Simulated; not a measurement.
## Stress against strain in Ag

```yaml
crystal:
  lattice:
    - [0.00000, 2.04310, 2.04310]
    - [2.04310, 0.00000, 2.04310]
    - [2.04310, 2.04310, 0.00000]
  atoms:
    - { symbol: Ag, position: [0.00000, 0.00000, 0.00000] }
```

The cell is COD entry 9008459, as deposited and not checked against the literature; nothing was relaxed.

All numbers below come from DFT, PBE, all-electron LAPW, scalar-relativistic.

Sampling and basis: a Γ-centred 15×15×15 k mesh, Fermi–Dirac smearing of 0.05 eV, basis error target 1 meV/atom, no spin polarisation.

The strain is applied along the Cartesian axes of the cell as listed (the other components stay zero). Fractional coordinates are held (clamped ions).

σ is the change of stress from the unstrained cell, whose pressure is 4.54 GPa (positive in compression); in σ tension is positive, so slopes are stress–strain coefficients at that pressure. In a metal the k mesh adds noise.

Only quantities that a quadratic follows smoothly over the whole series are listed; rougher ones are left out.

```
    εzz  σzz (GPa)  σxx (GPa)
-0.0300      -4.19      -3.78
-0.0200      -2.61      -2.48
-0.0100      -1.24      -1.20
 0.0000       0.00       0.00
 0.0200       2.35       2.06
 0.0300       3.52       2.91
```

(1) Fit the series and read off the stiffness at zero strain.

(2) One run, at εzz = 0.0100, is withheld. Predict its row.

## Answers

(1) Least-squares fits y = p0 + p1 x + p2 x² to the rows give σzz (GPa): p1 = 127, p2 = -410; σxx (GPa): p1 = 112, p2 = -470. So C11 = 127 GPa and C12 = 112 GPa, which gives B = (C11 + 2 C12)/3 = 117 GPa.

(2) The fits give 1.26, 1.06; the run gave 1.19, 1.09.

Time and hardware: 7 timed runs behind this took 9.8 to 15 s of wall time each (median 14 s), on one thread of Intel Xeon Platinum 8488C (Sapphire Rapids), where recorded. Launch command of the longest: `dft run input.yaml --threads 1 --pin off --max-ram 3072MiB --backend cpu --events-out ev --progress --plain --runs-dir out`. Some hosts were shared, and the program was a development build.
